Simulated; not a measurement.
TiMo: enthalpy against pressure

TiMo, Cmmm, a = 3.142 Å, b = 4.619 Å, c = 4.243 Å. The structure is a Materials Project entry; whether it is the stable form wasn't checked. The program: PBEsol, PAW, 420 eV, Γ-centred 16×16×10 mesh on 2 atoms, Gaussian smearing 0.10 eV; no spin polarisation. Cell and atoms are relaxed at each pressure, and no other structure is tried, so the rows at high pressure may lie past a change of phase. y is the enthalpy over the state at zero pressure; there V0 = 15.393 Å³/atom. The pressures are the targets, met within 0.02 GPa.

```
P (GPa) y (eV/atom)
   -3.0      -0.2905
    0.0       0.0000
    3.0       0.2859
    8.0            ?
   15.0       1.3899
   30.0       2.6964
   60.0       5.1247
```

Q: Fit y = c1 P + c2 P² + c3 P³ to the other rows, say what c1 and c2 mean, and predict the missing value.

A: Least squares on the rows shown. y = 0.095910 P − 0.00022749 P² + 8.7535×10⁻⁷ P³. Since dH/dP = V, c1 is V0: 0.095910 eV/GPa × 160.2 = 15.365 Å³ against 15.393; c2 = −V0/(2B0) gives B0 = 211 GPa, where a Birch–Murnaghan fit to the volumes of the same runs (not shown) gives 190 GPa: a cubic over this range folds the higher terms into c2. At P = 8.0 the fit asked for gives 0.7532 eV/atom. The run gave 0.7532 eV/atom, the same to the digits shown.

The mesh isn't the same in all rows (16×16×10, 18×18×10).

Run times: 7 of the runs behind this (inputs of 2 atoms) took 46 to 91 s of wall time each (median 65 s), on one thread (processor not recorded). Of these: PBEsol cell relaxation, 91 s. Launch command: `dft run input.yaml --threads 1 --pin off --max-ram 1331MiB --backend cpu --events-out ev --progress --plain --runs-dir out`. The program was a development build.
